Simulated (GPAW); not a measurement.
Set up this calculation in GPAW 26.7.0, as an ASE script.

| Item | Value |
| --- | --- |
| Task | band structure |
| Functional | LDA |
| Potentials or basis | the program's PAW data sets (release 1.2.1) made for this functional |
| Cutoff | 800 eV |
| Basis | pw |
| k mesh | 5 × 5 × 5 |
| Occupations | fermi-dirac, width 0.05 eV |
| Spin | no spin polarisation |
| Maxiter | 150 |
| Band path | GXYSGZS1NPY1Z,XP |
| Band points | 60 |

Ta2O5:

```
Ta O
1.0
    -2.65173    2.65173    4.79352
     2.65173   -2.65173    4.79352
     2.65173    2.65173   -4.79352
Ta O
2 5
Direct
  0.80191 0.80191 0.00000
  0.19809 0.19809 0.00000
  0.50000 0.50000 0.50000
  0.00000 0.00000 0.50000
  0.00000 0.50000 0.00000
  0.50000 0.00000 0.00000
  0.00000 0.00000 0.00000
```

The cell comes from a database or a generator and needn't be the stable form of this composition.

These files were run (other wordings do the same):

run.py

```python
from ase import Atoms
from ase.dft.bandgap import bandgap
from ase.io import write
from ase.units import GPa
from gpaw import GPAW, PW

atoms = Atoms(['Ta', 'Ta', 'O', 'O', 'O', 'O', 'O'],
              cell=[[-2.651726, 2.651726, 4.793525],
                    [2.651726, -2.651726, 4.793525],
                    [2.651726, 2.651726, -4.793525]],
              scaled_positions=[[0.801911, 0.801911, 0.0],
                                [0.198089, 0.198089, 0.0],
                                [0.5, 0.5, 0.5],
                                [0.0, 0.0, 0.5],
                                [0.0, 0.5, 0.0],
                                [0.5, 0.0, 0.0],
                                [0.0, 0.0, 0.0]],
              pbc=True)

calc = GPAW(mode=PW(800),
            xc='LDA',
            kpts={'size': (5, 5, 5), 'gamma': True},
            occupations={'name': 'fermi-dirac', 'width': 0.05},
            nbands=49,
            convergence={'density': 1e-05, 'energy': 1e-05},
            maxiter=150,
            txt='gpaw.txt')
atoms.calc = calc
energy = atoms.get_potential_energy()
forces = atoms.get_forces()
stress = atoms.get_stress()
calc.write('gs.gpw')
write('result.traj', atoms)
print(f'Energy: {energy:.6f} eV')
print('Forces (eV/A):')
print(forces.round(4))
print('Stress (GPa):', (stress / GPa).round(3))
print('Fermi level:', round(calc.get_fermi_level(), 4), 'eV')
print(f'Gap: {bandgap(calc)[0]:.4f} eV, direct: {bandgap(calc, direct=True)[0]:.4f} eV')

path = atoms.cell.bandpath('GXYSGZS1NPY1Z,XP', npoints=60, eps=1e-4)
bs_calc = calc.fixed_density(kpts=path, symmetry='off', nbands=75,
                             convergence={'bands': 'CBM+6.0', 'eigenstates': 1e-6}, txt='bands.txt')
bs = bs_calc.band_structure()
bs.write('bs.json')
print(f'Gap on the path: {bandgap(bs_calc)[0]:.4f} eV')
```

Potentials or basis: the program's PAW data sets (release 1.2.1) made for this functional, pw.

Launch:

```sh
$ OMP_NUM_THREADS=1 python run.py
```

Results of the run:

- Pressure: -8.1 GPa
- Largest force: 0.215 eV/Å
- Band gap on the k mesh: 1.52 eV, direct
- Band gap along the path: 1.52 eV, direct

Caveat: spin-orbit coupling is left out, which moves the levels of the heavy elements.

Wall time 8.6 min on 1 thread of Intel(R) Xeon(R) Processor @ 2.70GHz (shared host), peak memory 1.1 GiB.
